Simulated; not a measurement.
## Deforming TiOs

```
Ti Os
1.0
     3.08000    0.00000    0.00000
     0.00000    3.08000    0.00000
     0.00000    0.00000    3.08000
Ti Os
1 1
Direct
  0.50000 0.50000 0.50000
  0.00000 0.00000 0.00000
```

Atom numbers follow the list: Ti1, Os2.

The cell is COD entry 1537945, as deposited and not checked against the literature; nothing was relaxed.

No spin–orbit coupling, which matters for the heavy atoms here.

These are results of DFT, PBE, all-electron PAW with datasets made for the crystal, scalar-relativistic, not measurements.

Sampling and basis: a Γ-centred 13×13×13 k mesh, Fermi–Dirac smearing of 0.03 eV, cutoff 460 eV (chosen by the program for this cell), no spin polarisation.

The unchanged cell is at 3.52 GPa, so energy changes include a term −P ΔV where the volume moves.

In a metal, stresses and small energies carry noise from the k mesh.

x, y and z are the Cartesian axes of the cell as listed; fractional coordinates follow a strain, and an engineering shear is twice the off-diagonal strain component.

Task: One change gave: energy change +58 meV/atom; stress change (xx, yy, zz, yz, xz, xy) -20.88, -20.88, -9.66, 0.00, 0.00, 0.00 GPa, compression positive. Which change was it?
A. z strained by +3 % at fixed volume
B. x and y strained by +4 %, z held
C. atom 2 (Os) moved by (0.2000, 0.0000, 0.0000) Å

Result: B. For z strained by +3 % at fixed volume: energy change +19 meV/atom; stress change (xx, yy, zz, yz, xz, xy) 4.70, 4.70, -8.71, 0.00, 0.00, 0.00 GPa, compression positive. For atom 2 (Os) moved by (0.2000, 0.0000, 0.0000) Å: energy change +78 meV/atom; stress change (xx, yy, zz, yz, xz, xy) 2.35, 3.98, 3.98, 0.00, 0.00, 0.00 GPa, compression positive; change of the force on Os2 (-1.555, 0.000, 0.000) eV/Å.

Task: What force constant does this one finite step give for Os2 along its displacement (all its periodic images move with it)?

Result: k = −ΔF·u/|u|² = 7.78 eV/Å², so the force pulls the atom back.

Run times: 4 timed runs behind this (inputs of 2 atoms) took 33 s to 1.9 min of wall time each, on one thread of Intel Xeon Platinum 8488C (Sapphire Rapids), where recorded. Launch command: `dft run input.yaml --threads 1 --pin off --max-ram 2048MiB --backend cpu --events-out ev --progress --plain --runs-dir out`. Some hosts were shared, and the program was a development build.
